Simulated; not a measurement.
**OsCl4: a short molecular-dynamics run**

What does OsCl4 do over 20 steps of 3 fs under a Langevin thermostat and barostat at 900 K and 0 GPa? The cell is a database structure of 5 atoms, taken as it stands, without a relaxation.

Program: an electronic-structure code. Level of theory: DFT PBE, plane waves, PAW, scalar-relativistic, no spin polarisation. These are calculated values, not measurements.

## Step 1: The structure to begin with

The cell holds 5 atoms (Cl4Os): a = 5.783 Å, b = 5.783 Å, c = 3.581 Å, α = 90.00°, β = 90.00°, γ = 92.80°.

As a file:

```xyz
5
Lattice="3.9882 4.1879 0.0000 3.9882 -4.1879 0.0000 0.0000 0.0000 -3.5813" Properties=species:S:1:pos:R:3 pbc="T T T"
Cl    3.9882   -2.6015   -1.7907
Cl    3.9882    2.6015   -1.7907
Os    0.0000    0.0000    0.0000
Cl    2.2749    0.0000    0.0000
Cl    5.7016    0.0000    0.0000
```

## Step 2: Molecular dynamics

Input file input.yaml:

```yaml
crystal:
  lattice:
    - [3.988229, 4.187917, 0.0]
    - [3.988229, -4.187917, 0.0]
    - [0.0, 0.0, -3.581308]
  atoms:
    - { symbol: Cl, position: [0.1894, 0.8106, 0.5] }
    - { symbol: Cl, position: [0.8106, 0.1894, 0.5] }
    - { symbol: Os, position: [0.0, 0.0, 0.0] }
    - { symbol: Cl, position: [0.2852, 0.2852, 0.0] }
    - { symbol: Cl, position: [0.7148, 0.7148, 0.0] }
kpoints:
  mp_grid: { grid: [3, 3, 4] }
magnetization:
  spin_polarized: false
scf:
  occupations: { method: cold, width: 0.15 }
hamiltonian:
  pseudopotentials: { kind: paw }
  xc: pbe
basis:
  ecutwfc: 420
md:
  timestep: 3.0
  n_steps: 20
  ensemble: npt_langevin
  temperature: 900.0
  initial_velocities: maxwell_boltzmann
  seed: 409992
  pressure: 0.0
```

Command:

```bash
$ dft run input.yaml --threads 2 --pin off --max-ram 2560MiB --backend cpu --events-out ev --progress --plain --runs-dir out
```

Output (excerpt; [...] marks lines left out):

```text
Warning: md: disabling space-group detection — thermal motion breaks the input geometry's symmetry, so no spatial operation reduces the k-mesh or symmetrises the density; time reversal is kept, so that k and −k are solved as one point where they differ and the mesh holds both, and exact [...]
Warning: RAYON_NUM_THREADS=2 ignored (pool sized by the plan → 2); use --threads N
[...]
Pseudopotentials: kind: paw
Pseudopotential: Cl, paw, valence charge 7, recommended cutoff 420 eV (normal), Cl.paw
Pseudopotential: Os, paw, valence charge 16, recommended cutoff 420 eV (normal), Os.paw
Functional definition: PBE
[...]
Crystal: 5 atoms, lattice volume = 119.633 Å³
Basis set: ecut = 420 eV (smoothed over ±3.0 %; plane waves to 437.0 eV, density to 1747.9 eV), 2479 PW (Γ), exchange–correlation on 80×80×50 points (8 copies of the dense FFT grid, shifted against one another)
Bands: 27, of which v1, the nominal top of the filled ones, is band 22 counted from 1 (21 counted from 0)
Symmetry: 1 space group operations
k-points: 19 of 36 (time reversal used)
[...]
SCF iter   1: F=—  HF=-15704.194709 eV  |F-HF|=—  |Δ(HF+E_count)|=         —  Δρ=2.98e-3  dr2=5.47e-3  ethr=1.77e-3  ⟨swp⟩=6.4  Hψ=2354  notcnv=0
[...]
md step     0: t =     0.00 fs  T =   720.0 K  F+E_penalty+E_count = -15704.19516565 eV  E_kin = 0.465336 eV  conserved = -15704.10089059 eV  P_inst = 0.2501 GPa  V = 119.6327 Å³  selection 1  (11 SCF iters)
[...]
md step     1: t =     3.00 fs  T =   749.9 K  F+E_penalty+E_count = -15704.17892870 eV  E_kin = 0.484684 eV  conserved = -15704.10063403 eV  P_inst = -0.1715 GPa  V = 119.6364 Å³  selection 1  (13 SCF iters)
[...]
SCF iter   3: F=—  HF=-15704.153065 eV  |F-HF|=—  |Δ(HF+E_count)|=   3.11e-4  S|Δr|=    0.00e0  Δρ=7.86e-4  dr2=6.74e-4  ethr=3.93e-6  ⟨swp⟩=2.1  Hψ=781  notcnv=0
```

## Step 3: More of the same log

Output, continued (excerpt; [...] marks lines left out):

```text
SCF iter   4: F=—  HF=-15704.152972 eV  |F-HF|=—  |Δ(HF+E_count)|=   9.32e-5  S|Δr|=    0.00e0  Δρ=3.45e-4  dr2=2.53e-4  ethr=1.53e-6  ⟨swp⟩=1.0  Hψ=513  notcnv=0
[...]
md step     2: t =     6.00 fs  T =   850.7 K  F+E_penalty+E_count = -15704.15287112 eV  E_kin = 0.549837 eV  conserved = -15704.10059961 eV  P_inst = -0.4665 GPa  V = 119.6049 Å³  selection 1  (13 SCF iters)
[...]
md step     6: t =    18.00 fs  T =   569.6 K  F+E_penalty+E_count = -15704.02548886 eV  E_kin = 0.368106 eV  conserved = -15704.09988110 eV  P_inst = -1.3418 GPa  V = 119.9369 Å³  selection 1  (11 SCF iters)
[...]
md step    10: t =    30.00 fs  T =   485.4 K  F+E_penalty+E_count = -15703.92130404 eV  E_kin = 0.313711 eV  conserved = -15704.10010716 eV  P_inst = -2.0024 GPa  V = 120.4027 Å³  selection 1  (13 SCF iters)
[...]
  atom   1  Cl     0.07312661    -0.01100431     0.27500089
  atom   2  Cl     0.24453770    -1.11773982     1.25655339
  atom   3  Os    -0.52500217     1.29262342    -1.65519183
  atom   4  Cl    -0.26391260    -0.14313044     0.55966424
  atom   5  Cl     0.47124107    -0.02075817    -0.43602437
[...]
--- Stress (GPa, compression-positive) ---
       -1.183283      -0.218878       2.654814
       -0.218878       2.937517      -1.814199
        2.654814      -1.814199       1.584787
  P = ⅓ Tr σ = 1.1130 GPa (11.130 kbar)
--- MD trajectory: 20 steps, t = 0.0 → 60.0 fs ---
  final state: T = 660.9 K   F+E_penalty+E_count = -15703.90827720 eV   E_kin = 0.427143 eV
  conserved energy: peak-to-peak 1.129e-3 eV (2.259e-4 eV/atom) over 60.0 fs
  cell: V = 120.8549 Å³ at the end; means of 21 rows, the approach among them: V = 120.1764 Å³, P_inst = -0.8697 GPa
  mean static stress (GPa): xx -1.2443  yy -0.8542  zz -1.5077  yz -1.4791  xz 2.0754  xy -0.8484
  the result is of one more SCF, on plane waves selected at the last cell: its energy does not rank with the rows'
```

Run time: 2.2 min. Hardware: 2 threads of an Arm CPU, shared host; peak memory 0.45 GiB.

## Step 4: The trajectory

One step in 2; energies are changes from step 0; msd is the mean square displacement from the start, the centre of mass held:

| time (fs) | T (K) | potential energy change (meV/atom) | conserved energy change (meV/atom) | volume (Å³/atom) | pressure (GPa) | msd Cl (Å²) | msd Os (Å²) |
| --- | --- | --- | --- | --- | --- | --- | --- |
| 0.0 | 720 | 0.0 | 0.00 | 23.93 | 0.3 | 0.000 | 0.000 |
| 6.0 | 851 | 8.5 | 0.06 | 23.92 | -0.5 | 0.002 | 0.000 |
| 12.0 | 660 | 20.2 | 0.16 | 23.92 | -0.9 | 0.008 | 0.001 |
| 18.0 | 570 | 33.9 | 0.20 | 23.99 | -1.3 | 0.016 | 0.001 |
| 24.0 | 504 | 44.7 | 0.22 | 24.03 | -1.7 | 0.025 | 0.001 |
| 30.0 | 485 | 54.8 | 0.16 | 24.08 | -2.0 | 0.034 | 0.001 |
| 36.0 | 407 | 61.5 | 0.21 | 24.10 | -2.0 | 0.040 | 0.002 |
| 42.0 | 385 | 60.9 | 0.23 | 24.07 | -1.4 | 0.043 | 0.002 |
| 48.0 | 602 | 59.0 | 0.16 | 24.07 | -0.7 | 0.045 | 0.003 |
| 54.0 | 639 | 57.6 | 0.08 | 24.12 | 0.3 | 0.047 | 0.004 |
| 60.0 | 661 | 57.4 | 0.02 | 24.17 | 1.5 | 0.048 | 0.006 |

time (fs), T (K) and a bar:
```
      0.0        720 ######################
      3.0        750 ########################
      6.0        851 ##############################
      9.0        653 #################
     12.0        660 ##################
     15.0        604 ##############
     18.0        570 ############
     21.0        534 ##########
     24.0        504 ########
     27.0        499 #######
     30.0        485 ######
     33.0        431 ###
     36.0        407 #
     39.0        388 
     42.0        385 
     45.0        473 ######
     48.0        602 ##############
     51.0        735 #######################
     54.0        639 ################
     57.0        599 ##############
     60.0        661 ##################
```

## Step 5: Snapshots as a file

Extended XYZ, with forces in eV/Å:

```xyz
5
Lattice="3.988 4.188 0.000 3.988 -4.188 0.000 0.000 0.000 -3.581" Properties=species:S:1:pos:R:3:forces:R:3 pbc="T T T" time_fs=6.0 T=851 dE=0.0423
Cl    4.003   -2.593   -1.799   -0.060   -0.493    0.096
Cl    3.965    2.557   -1.806    0.101    0.708    0.136
Os    0.008    0.008    0.011   -0.485   -0.147   -0.242
Cl    2.265    0.005   -0.055    0.060   -0.089    0.104
Cl    5.687   -0.009    0.039    0.383    0.020   -0.095
5
Lattice="3.990 4.190 0.000 3.990 -4.190 0.000 0.000 0.000 -3.583" Properties=species:S:1:pos:R:3:forces:R:3 pbc="T T T" time_fs=15.0 T=604 dE=0.1352
Cl    4.022   -2.600   -1.784   -0.118   -0.548    0.009
Cl    3.933    2.519   -1.830    0.272    0.954    0.313
Os    0.021    0.006    0.027   -0.921   -0.219   -0.380
Cl    2.263    0.024   -0.144    0.145   -0.221    0.290
Cl    5.682   -0.007    0.105    0.622    0.035   -0.233
5
Lattice="3.994 4.194 0.000 3.994 -4.194 0.000 0.000 0.000 -3.587" Properties=species:S:1:pos:R:3:forces:R:3 pbc="T T T" time_fs=24.0 T=504 dE=0.2237
Cl    4.049   -2.602   -1.766   -0.142   -0.646   -0.164
Cl    3.914    2.514   -1.857    0.436    0.973    0.496
Os    0.040   -0.007    0.036   -0.895   -0.094   -0.469
Cl    2.290    0.031   -0.225   -0.097   -0.302    0.470
Cl    5.701    0.001    0.149    0.698    0.070   -0.333
5
Lattice="3.997 4.197 0.000 3.997 -4.197 0.000 0.000 0.000 -3.589" Properties=species:S:1:pos:R:3:forces:R:3 pbc="T T T" time_fs=30.0 T=485 dE=0.2739
Cl    4.067   -2.602   -1.758   -0.123   -0.716   -0.232
Cl    3.902    2.527   -1.876    0.541    0.861    0.677
Os    0.050   -0.021    0.038   -0.669    0.075   -0.570
Cl    2.325    0.028   -0.255   -0.447   -0.322    0.545
Cl    5.717    0.012    0.182    0.699    0.102   -0.420
5
Lattice="3.998 4.198 0.000 3.998 -4.198 0.000 0.000 0.000 -3.590" Properties=species:S:1:pos:R:3:forces:R:3 pbc="T T T" time_fs=36.0 T=407 dE=0.3073
Cl    4.072   -2.603   -1.758   -0.070   -0.744   -0.225
Cl    3.901    2.552   -1.883    0.611    0.637    0.855
Os    0.061   -0.040    0.040   -0.527    0.290   -0.729
Cl    2.354    0.028   -0.277   -0.686   -0.312    0.588
Cl    5.730    0.018    0.208    0.672    0.128   -0.489
5
Lattice="3.995 4.195 0.000 3.995 -4.195 0.000 0.000 0.000 -3.588" Properties=species:S:1:pos:R:3:forces:R:3 pbc="T T T" time_fs=45.0 T=473 dE=0.3001
Cl    4.087   -2.626   -1.775   -0.008   -0.542   -0.114
Cl    3.905    2.589   -1.885    0.609    0.132    1.101
Os    0.078   -0.067    0.041   -0.466    0.577   -1.059
Cl    2.376    0.012   -0.291   -0.695   -0.284    0.594
Cl    5.743    0.045    0.214    0.560    0.117   -0.523
5
Lattice="3.999 4.199 0.000 3.999 -4.199 0.000 0.000 0.000 -3.591" Properties=species:S:1:pos:R:3:forces:R:3 pbc="T T T" time_fs=54.0 T=639 dE=0.2880
Cl    4.115   -2.660   -1.807    0.048   -0.299    0.101
Cl    3.934    2.645   -1.867    0.456   -0.576    1.242
Os    0.098   -0.099    0.048   -0.551    1.019   -1.451
Cl    2.382   -0.011   -0.304   -0.489   -0.207    0.586
Cl    5.764    0.085    0.194    0.535    0.062   -0.478
5
Lattice="4.002 4.202 0.000 4.002 -4.202 0.000 0.000 0.000 -3.593" Properties=species:S:1:pos:R:3:forces:R:3 pbc="T T T" time_fs=60.0 T=661 dE=0.2869
Cl    4.131   -2.691   -1.825    0.073   -0.011    0.275
Cl    3.975    2.684   -1.850    0.245   -1.118    1.257
Os    0.106   -0.112    0.055   -0.525    1.293   -1.655
Cl    2.380   -0.016   -0.297   -0.264   -0.143    0.560
Cl    5.782    0.121    0.179    0.471   -0.021   -0.436
```

## Step 6: Results

```
                              quantity                          value
                                length               20 steps of 3 fs
      temperature, first and last step                  720 and 661 K
              temperature, second half  mean 528 K, from 385 to 735 K
         potential energy, second half    +59 meV/atom from the start
largest change of the conserved energy                  0.23 meV/atom
           volume, first and last step        23.93 and 24.17 Å³/atom
 mean square displacement, second half          Cl 0.043, Os 0.003 Å²
```

In words: Against a set 900 K the second half averages 528 K, going from 485 to 661 K over that half; 59 meV/atom has gone into potential energy, and a thermostat that acts over some 100 fs has not made it up in 60 fs. The conserved energy strays from its start by at most 0.23 meV/atom, 0.3 % of the mean kinetic energy, which is good for a step of 3 fs. No atom gets farther than 0.31 Å from its start, with the drift of the whole removed, against a typical distance of 2.3 Å between sites at the start. The volume changes by +1.0 % from first to last step, and is still moving at the end, so it is no equilibrium value. 60 fs on 5 atoms is far too short and small for converged averages.
